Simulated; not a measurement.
Write the native input for the program that does the following.

| Item | Value |
| --- | --- |
| Task | relaxation of cell and atoms |
| Functional | PBE |
| Potentials or basis | built-in PAW |
| Cutoff | 420 eV (not typed: the program's choice for these potentials) |
| k mesh | 9 × 9 × 2 |
| Occupations | fermi-dirac, width 0.05 eV |
| Spin | no spin polarisation |
| Hubbard terms | Mo d U = 8 eV |
| Hubbard projectors | ortho-atomic (the default) |
| Double counting | fll (the default) |

The system is MoSe2.

```
Mo Se
1.0
     3.28800    0.00000    0.00000
    -1.64400    2.84749    0.00000
     0.00000    0.00000   12.90000
Mo Se
2 4
Direct
  0.66667 0.33333 0.75000
  0.33333 0.66667 0.25000
  0.66667 0.33333 0.37500
  0.33333 0.66667 0.87500
  0.66667 0.33333 0.12500
  0.33333 0.66667 0.62500
```

The input as run:

input.yaml

```yaml
crystal:
  lattice:
    - [3.288, 0.0, 0.0]
    - [-1.644, 2.8474915276, 0.0]
    - [0.0, 0.0, 12.9]
  atoms:
    - { symbol: Mo, position: [0.6666666667, 0.3333333333, 0.75] }
    - { symbol: Mo, position: [0.3333333333, 0.6666666667, 0.25] }
    - { symbol: Se, position: [0.6666666667, 0.3333333333, 0.375] }
    - { symbol: Se, position: [0.3333333333, 0.6666666667, 0.875] }
    - { symbol: Se, position: [0.6666666667, 0.3333333333, 0.125] }
    - { symbol: Se, position: [0.3333333333, 0.6666666667, 0.625] }
hamiltonian:
  xc: pbe
  pseudopotentials: { kind: paw }
  hubbard: { sites: [{ species: Mo, l: d, u_eff: 8.0 }] }
kpoints:
  mp_grid: { grid: [9, 9, 2] }
scf:
  occupations: { method: fermi_dirac, width: 0.05 }
output:
  forces: true
  stress: true
  write_density: true
  write_potential: true
  elf: true
  volumetric_format: npy
relax:
  f_tol: 0.01
  max_steps: 40
  cell: { stress_tol: 0.05 }
```

Potentials or basis: built-in PAW.

Command:

```console
$ dft run input.yaml --threads 2 --pin off --max-ram 5120MiB --backend cpu --events-out ev --progress --plain --runs-dir out
```

Results of the run:

```json
{
 "Relaxed volume": "25.65 Å³/atom",
 "Relaxed cell": "a = 3.493 Å, b = 3.493 Å, c = 14.566 Å, α = 90.00°, β = 90.00°, γ = 120.00°",
 "Space group after relaxing (to 0.05 Å)": "P6_3/mmc (No. 194)",
 "Energy gained by relaxing": "101.3 meV/atom",
 "Ionic steps": "12",
 "Pressure after relaxing": "0.0 GPa",
 "Band gap on the k mesh": "1.01 eV, indirect (least direct gap 2.15 eV)"
}
```

Caveat: the volume moved by over 15 %; odd divisions of the mesh miss points on the zone boundary, where band edges often lie, so the gap on the mesh can be too wide; the plane-wave basis is chosen anew once the cell has moved, so the energies of steps on either side of that aren't comparable; this functional lacks dispersion, which binds the layers, so the pressure and a relaxed spacing across them are unreliable, and here the layers came unbound; the volume moved by +27 % from the deposited cell, more than functionals usually miss.

Run time: 71 s on 2 threads of Intel(R) Xeon(R) CPU @ 2.60GHz (Ice Lake) (shared host), peak memory 0.69 GiB.
